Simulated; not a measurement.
# HfTe2: relaxation and set-up runs, part 4 of 4

Aim: relax HfTe2, then run the references that a scan would need.

DFT PBE+D3(BJ), scalar-relativistic, plane waves, PAW. Earlier steps stand in the parts before.

## 8. Variant: lower_state_search standard, accuracy high

Contents of input.yaml:

```yaml
crystal:
  lattice:
    - [3.9029809388, 0.0, 0.0]
    - [-1.9514904694, 3.3800806435, 0.0]
    - [0.0, 0.0, 19.0925545679]
  atoms:
    - { symbol: Te, position: [0.6666666667, 0.3333333333, 0.2095057519] }
    - { symbol: Hf, position: [0.0, 0.0, 0.3035883576] }
    - { symbol: Te, position: [0.3333333333, 0.6666666667, 0.3976709634] }
basis:
  ecutwfc: 420
kpoints:
  mp_grid: { grid: [9, 9, 1] }
hamiltonian:
  xc: pbe
  pseudopotentials: { kind: paw, paw: { folder: soft_1 } }
  dispersion: d3bj
scf:
  occupations: { method: gaussian, width: 0.1 }
  lower_state_search: standard
output:
  forces: true
  eigenvalues: true
efield:
  axis: 3
  dipole_correction: true
  ramp_width: 0.04
accuracy: high
```

Launch:

```bash
$ dft run input.yaml --threads 1 --pin off --max-ram 3072MiB --backend cpu --events-out ev --progress --plain --runs-dir out
```

The program printed, shortened:

```text
Warning: RAYON_NUM_THREADS=1 ignored (pool sized by the plan → 1); use --threads N
[...]
Pseudopotentials: kind: paw
Pseudopotential: Te, paw, valence charge 16, recommended cutoff 420 eV (normal), <dir>
Pseudopotential: Hf, paw, valence charge 26, recommended cutoff 420 eV (normal), <dir>
Functional definition: PBE
[...]
Crystal: 3 atoms, lattice volume = 251.876 Å³
[...]
Fermi energy:    0.842400 eV
Dipole field:    D = -0.000003 V/Å  (p = -0.000004 e·Å, saw-weighted, corrected)
Work function:   Φ+ = 4.7298 eV   Φ− = 4.7298 eV
Levels:          The Fermi level and band energies are counted from a zero that moves with the ramp; work functions are not
[...]
--- Forces (eV/Å), atoms counted from 1 ---
  atom   1  Te     0.00000000     0.00000000     0.02385638
  atom   2  Hf    -0.00000000     0.00000000    -0.00000513
  atom   3  Te     0.00000000    -0.00000000    -0.02385529
[...]
--- Band table (eV; the first three rows and the last of 12) ---
[...]
```

Wall time 9.8 s (1 thread of Arm Neoverse V2, shared host); peak memory 0.45 GiB.

```tsv
run	ending	energy change	gap (eV)	force (eV/Å)	cycles	time
step 7	converged	0	0.00	0.02	8	13 s
variant	converged	0.0 meV/atom	0.00	0.02	8	9.8 s
```

The changed input (search for lower states and accuracy level) leaves the energy the same to the digits printed.

## 9. Outcome

This closing draws on all 4 parts. Changes of volume or cell count from the first structure of part 1.

```
                                                                    quantity                                                                       value
                                                                relaxed cell  a = 3.889 Å, b = 3.889 Å, c = 6.570 Å, α = 90.00°, β = 90.00°, γ = 120.00°
                                                        space group (0.01 Å)                                                             P-3m1 (No. 164)
                                                                      volume                                                               28.68 Å³/atom
                                                             gap on the mesh                                                                none (metal)
step 8, run with lower_state_search standard, accuracy high (against step 7)                                                                0.0 meV/atom
```

**Reading.** The relaxed volume is 11.4 % smaller than at the start. The shape changed too: the edges of the input's cell moved by -2.6, -2.6, -6.6 %. Measured lattice constant a of HfTe2: 3.951 Å (a printed reference work, data compilation). This calculation gives 3.889 Å (-1.6 %). A measured lattice constant c of HfTe2 is 6.659 Å (a printed reference work, data compilation); the calculated 6.570 Å misses it by -1.3 %. That is the cell relaxed with PBE+D3(BJ), without thermal expansion or zero-point motion. The runs treat Hf, Te without spin-orbit coupling.
